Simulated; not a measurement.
Input and command of a calculation (plane waves; scalar-relativistic PAW potentials unless the input names others):

```yaml
crystal:
  lattice:
    - [5.2650409191, 0.0, 0.0]
    - [-2.6325204596, 4.5596591879, 0.0]
    - [0.0, 0.0, 8.7832586756]
  atoms:
    - { symbol: Zr, position: [0.3333333333, 0.6666666667, 0.0679182542] }
    - { symbol: Zr, position: [0.6666666667, 0.3333333333, 0.5679182542] }
    - { symbol: Zr, position: [0.3333333333, 0.6666666667, 0.4320817458] }
    - { symbol: Zr, position: [0.6666666667, 0.3333333333, 0.9320817458] }
    - { symbol: Ru, position: [0.8282494719, 0.6564989438, 0.25] }
    - { symbol: Ru, position: [0.1717505281, 0.8282494719, 0.75] }
    - { symbol: Ru, position: [0.3435010562, 0.1717505281, 0.25] }
    - { symbol: Ru, position: [0.1717505281, 0.3435010562, 0.75] }
    - { symbol: Ru, position: [0.8282494719, 0.1717505281, 0.25] }
    - { symbol: Ru, position: [0.6564989438, 0.8282494719, 0.75] }
    - { symbol: Ru, position: [0.0, 0.0, 0.0] }
    - { symbol: Ru, position: [0.0, 0.0, 0.5] }
basis:
  ecutwfc: 420
kpoints:
  mp_grid: { grid: [9, 9, 4] }
hamiltonian:
  xc: pbe
scf:
  occupations: { method: gaussian, width: 0.1 }
  NELM: 400
  max_iter: 50
output:
  forces: true
  eigenvalues: true
  stress: true
```

```bash
dft run input.yaml --threads 2 --pin off --max-ram 5120MiB --backend cpu --events-out ev --progress --plain --runs-dir out
```

Problem. What will the program do with this input?

Solution. The program refuses it, because of a keyword of another program (scf.NELM: not typed → 400). Without that key it is accepted.

Abridged log:
```
Error: YAML parse error: error: line 27 column 3: unknown field `NELM`, expected one of max_iter, algorithm, n_extra_bands, self_checks, convergence, lower_state_search, omitted_lower_state_checks, lower_solution_reach, mixing, occupations, eigensolver, initial_density, exx
  --> <input>:27:3
   |
25 | scf:
26 |   occupations: { method: gaussian, width: 0.1 }
27 |   NELM: 400
   |   ^ unknown field `NELM`, expected one of max_iter, algorithm, n_extra_bands, self_checks, convergence, lower_state_search, omitted_lower_state_checks, lower_solution_reach, mixing, occupations, eigensolver, initial_density, exx
28 |   max_iter: 50
29 | output:
   |
```